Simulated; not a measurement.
A run on AlNi₃ that went wrong

The input below was meant for crystalline AlNi₃, with PBEsol, plane waves and PAW.

```yaml
crystal:
  lattice:
    - [0.0, 2.8018887551, 2.8018887551]
    - [2.8018887551, 0.0, 2.8018887551]
    - [2.8018887551, 2.8018887551, 0.0]
  atoms:
    - { symbol: Al, position: [0.5, 0.5, 0.5] }
    - { symbol: Ni, position: [0.25, 0.25, 0.25] }
    - { symbol: Ni, position: [0.0, 0.0, 0.0] }
    - { symbol: Ni, position: [0.75, 0.75, 0.75] }
basis:
  ecutwfc: 420
kpoints:
  mp_grid: { grid: [14, 14, 14] }
hamiltonian:
  xc: pbesol
scf:
  occupations: { method: gaussian, width: 0.1 }
  max_iter: 2
  convergence: { accept_max_iter: true }
  initial_density: { chi_scale: 0, normalization: atom }
output:
  forces: true
  stress: true
  eigenvalues: true
```

Command:

```bash
dft run input.yaml --threads 1 --pin off --max-ram 2560MiB --backend cpu --events-out ev --progress --plain --runs-dir out
```

Output, shortened (HF is the Harris–Foulkes energy, dr2 the density residual in eV):

```text
Warning: output.stress: scf.convergence.accept_max_iter lets an SCF close with its threshold on dr2 unmet. What such a close leaves in the stress no threshold then bounds, and a free energy that looks settled does not show it. To mend it, remove scf.convergence.accept_max_iter
Pseudopotential: Al, paw, valence charge 3, recommended cutoff 420 eV (normal)
Pseudopotential: Ni, paw, valence charge 18, recommended cutoff 420 eV (normal)
Crystal: 4 atoms, lattice volume = 43.993 Å³
Basis set: ecut = 420 eV, 869 PW (Γ), exchange–correlation on 54×54×54 points (8 copies of the dense FFT grid, shifted against one another)
Bands: 35, of which v1, the nominal top of the filled ones, is band 29 counted from 1 (28 counted from 0)
Symmetry: 48 space group operations
Space group: Fm-3m (ITA 225), of the structure as read, at distance tolerance 3.5e-5 Å
k-points: 104 of 2744
PAW frozen core: Al, regenerated for the run's functional, and the local potential with it (the file was generated under x = pbe(κ = 0.804, μ = 0.2195), c = pbe(β = 0.0667))
PAW frozen core: Ni, regenerated for the run's functional, and the local potential with it (the file was generated under x = pbe(κ = 0.804, μ = 0.2195), c = pbe(β = 0.0667))
Initial density: superposition of atomic densities
SCF iter   1: HF=-17941.407403 eV  Δρ=6.74e-2  dr2=1.87e0
SCF iter   2: F=-17940.697292 eV  HF=-17941.236062 eV  Δρ=3.49e-2  dr2=7.15e-1
stopped at the declared iteration budget: scf.max_iter = 2 spent with dr2 = 7.2e-1 eV against the standard gate 1.0e-7 eV (scf.convergence.accept_max_iter; the run is reported unconverged — every observable carries the unconverged density's error)
SCF 1 stopped at its iteration budget after 2 iterations (unconverged): F = -17940.697292 eV  dr2 = 7.15e-1
SCF stopped at the declared iteration budget after 2 iterations (unconverged)
Free energy (F): -17940.697292 eV
E sigma→0 (E₀):  -17940.691487 eV
Entropy (-TS):   -0.011609 eV (-2.902 meV/atom)
Fermi energy:    16.072806 eV
--- Forces (eV/Å), atoms counted from 1 ---
  atom   1  Al    -0.00000000     0.00000000     0.00000000
  atom   2  Ni    -0.00000000     0.00000000    -0.00000000
  atom   3  Ni    -0.00000000    -0.00000000    -0.00000000
  atom   4  Ni     0.00000000     0.00000000     0.00000000
--- Stress (GPa, compression-positive) ---
        3.097233      -0.000000      -0.000000
       -0.000000       3.097233      -0.000000
        0.000000      -0.000000       3.097233
  P = ⅓ Tr σ = 3.0972 GPa (30.972 kbar)
```

Task: Which fault does the input hold?
A. An unconverged density accepted at the iteration limit
B. Starting moments without spin polarisation
C. A smearing that washes the moments out
D. A cutoff far under the potentials' need
E. A cutoff meant in rydberg typed as eV

Result: A. The numbers come from a density that isn't self-consistent. The cure is a higher limit and no acceptance.

The change to the input (which also takes the starting density of the reference run):

```diff
 scf:
-  max_iter: 2
-  convergence: { accept_max_iter: true }
-  initial_density: { chi_scale: 0, normalization: atom }
```

With the mended input the run converges and gives a pressure of -0.74 GPa, no gap.

The mended run took 8.9 s on 1 thread of Intel(R) Xeon(R) Processor @ 2.70GHz, with other jobs on the host, peak memory 0.43 GiB.